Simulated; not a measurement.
Computed with DFT PBE, scalar-relativistic, plane waves, PAW, and for the lanthanide a 4f-in-core norm-conserving potential. All cells share a 690 eV cutoff and Γ-centred k meshes spaced at most about 0.3 Å⁻¹ (about 0.25 or finer for metals, 2π included). No spin polarisation.

Each guess is relaxed in cell and atoms at zero pressure, on a coarse mesh first where it starts far from rest and then on a converged one. The steps can't lower the symmetry of the start, but it can rise. Energies are static (0 K, no zero-point motion).

Two unrelaxed guesses for Sm₂C₃:

Guess 1.

```
Sm C
1.0
     4.55237    0.00000    0.00000
     0.00000    4.55237    0.00000
     0.00000    0.00000    4.55237
Sm C
2 3
Direct
  0.50000 0.50000 0.50000
  0.00000 0.00000 0.00000
  0.00000 0.50000 0.50000
  0.50000 0.00000 0.50000
  0.50000 0.50000 0.00000
```

Guess 2.

```
Sm C
1.0
    -2.69031    2.69031    3.92078
     2.69031   -2.69031    3.92078
     2.69031    2.69031   -3.92078
Sm C
2 3
Cartesian
  0.0000 2.6903 0.0000
  2.6903 0.0000 0.0000
  0.0000 0.0000 5.5903
  0.0000 0.0000 2.2512
  0.0000 0.0000 0.0000
```

Question: Where do they end, and which end is lower?

Answer: Guess 2 ends lower, by 1.50 eV/atom. Guess 1: Pm-3m at 18.9 Å³/atom → Pm-3m at 17.5 Å³/atom; Guess 2: I4/mmm at 22.7 Å³/atom → I4/mmm at 15.0 Å³/atom. Counting C atoms around Sm (those within 1.25 times the shortest such distance or 1.15 times the sum of covalent radii, 1.27 where that leaves under three; a plus sign parts nearer from farther groups; a slash parts the counts of unlike sites), the end of guess 1 has Sm 6/12 and the end of guess 2 has Sm 2+8. The end of guess 2 holds C–C units of three or more atoms (shortest 1.36 Å); in the end of guess 1 the shortest C–C distance is 3.14 Å. End of guess 1. Conventional cell: a = 4.442 Å. Sm on its first site is surrounded by 6 C at 2.22 Å; Sm on its second site is surrounded by 12 C at 3.14 Å; C is surrounded by 2 Sm at 2.22 Å, 4 Sm at 3.14 Å and 8 C at 3.14 Å. End of guess 2. Conventional cell: a = 4.941 Å, c = 6.142 Å. Sm is surrounded by 2 C at 2.47 Å, 4 C at 2.82 Å and 4 C at 3.00 Å; C on a site of symmetry 4mm is surrounded by 1 C at 1.36 Å, 1 C at 2.72 Å, 4 Sm at 2.82 Å and 4 Sm at 3.00 Å; around C on a site of symmetry 4/mmm lie 2 C at 1.36 Å and 4 Sm at 2.47 Å.

Ends held by symmetry can be saddle points. Neither end is the lowest form computed: that has space group I-43d (No. 220), is reached from a Materials Project cell and lies 0.36 eV/atom below the better end. Even the lowest of the cells shown lies +0.15 eV/atom against the elements. Some structure types and database cells were kept out of the candidates from the start, so a known form may be missing.

The lanthanide is trivalent by construction, without f bands, f moments or other valences. The reference runs of the other elements, and any phases without the lanthanide, used 420 eV, which shifts energies against them by under 10 meV/atom. The lanthanide's reference is the lowest of its hcp, dhcp and fcc cells.
